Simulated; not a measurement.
The cell is Ba₂ZnWO₆ (started from an entry of an open crystallographic database); cell and atoms were relaxed with r2SCAN. Space group Fm-3m (No. 225), cubic; conventional cell a = 8.126 Å, 13.42 Å³ an atom. Around Ba lie 12 O at 2.87 Å; around Zn lie 6 O at 2.14 Å; around W lie 6 O at 1.93 Å; around O lie 1 W at 1.93 Å and 1 Zn at 2.14 Å and 4 Ba at 2.87 Å.

```
Ba Zn W O
1.0
     0.00000    4.06321    4.06321
     4.06321    0.00000    4.06321
     4.06321    4.06321    0.00000
Ba Zn W O
2 1 1 6
Direct
  0.25000 0.25000 0.25000
  0.75000 0.75000 0.75000
  0.50000 0.50000 0.50000
  0.00000 0.00000 0.00000
  0.76276 0.23724 0.23724
  0.23724 0.76276 0.23724
  0.23724 0.76276 0.76276
  0.76276 0.23724 0.76276
  0.23724 0.23724 0.76276
  0.76276 0.76276 0.23724
```

4 runs of a plane-wave code on this cell differ in the functional (and in the settings that go with it). Levels are in eV from each run's valence top; v1 is the last filled band, c1 the first empty one.

Run A, mean stress -1.3 GPa (compression positive):

| point | v4 | v3 | v2 | v1 | c1 | c2 |
| --- | --- | --- | --- | --- | --- | --- |
| Γ | -0.33 | 0.00 | 0.00 | 0.00 | 5.60 | 5.60 |
| X | -0.87 | -0.85 | -0.85 | -0.05 | 5.27 | 6.38 |
| U | -0.72 | -0.70 | -0.51 | -0.22 | 5.48 | 6.16 |

Run B, mean stress +4.1 GPa (compression positive):

| point | v4 | v3 | v2 | v1 | c1 | c2 |
| --- | --- | --- | --- | --- | --- | --- |
| Γ | -0.41 | -0.06 | -0.06 | -0.06 | 3.43 | 3.43 |
| X | -0.89 | -0.79 | -0.79 | -0.11 | 3.09 | 4.09 |
| U | -0.69 | -0.68 | -0.49 | -0.26 | 3.28 | 3.90 |

Run C, mean stress 0.0 GPa (compression positive):

| point | v4 | v3 | v2 | v1 | c1 | c2 |
| --- | --- | --- | --- | --- | --- | --- |
| Γ | -0.41 | -0.06 | -0.06 | -0.06 | 3.75 | 3.75 |
| X | -0.91 | -0.80 | -0.80 | -0.11 | 3.43 | 4.41 |
| U | -0.70 | -0.69 | -0.50 | -0.27 | 3.61 | 4.22 |

Run D, mean stress -1.3 GPa (compression positive):

| point | v4 | v3 | v2 | v1 | c1 | c2 |
| --- | --- | --- | --- | --- | --- | --- |
| Γ | -0.34 | 0.00 | 0.00 | 0.00 | 4.84 | 4.84 |
| X | -0.87 | -0.84 | -0.84 | -0.05 | 4.51 | 5.60 |
| U | -0.71 | -0.70 | -0.52 | -0.21 | 4.71 | 5.39 |

Problem. Match the runs to PBE, r2SCAN, HSE06, PBE0.

Solution. A is PBE0, B is PBE, C is r2SCAN, D is HSE06. In order of the gap: PBE 3.09, r2SCAN 3.43, HSE06 4.51, PBE0 5.27 eV. The stress vanishes for r2SCAN, which relaxed the cell.

No spin polarisation and no zero-point or thermal motion.

Spin-orbit coupling is left out, which matters wherever the heavy atoms make up the band edges.

The program warns that its thresholds are loose for a hybrid's stress.

The meshes of the hybrids are coarse, so their gaps aren't converged to the digits shown.

Wall times with 10 atoms in the input: PBE band structure, 5.7 s on 2 threads; r2SCAN single point, 6.9 s on 2 threads; PBE relaxation, 18 s on 2 threads; r2SCAN relaxation, 22 s on 2 threads; PBE0 single point, 55 s on one NVIDIA H100 GPU, with 2 threads; HSE06 single point, 65 s on one NVIDIA H100 GPU, with 2 threads. They ran on 2 threads of AMD EPYC 7R13 (Zen 3), plus one NVIDIA H100 GPU for 2 of the runs. This isn't a like-for-like benchmark. The hosts were shared with other jobs. The program was a development build.
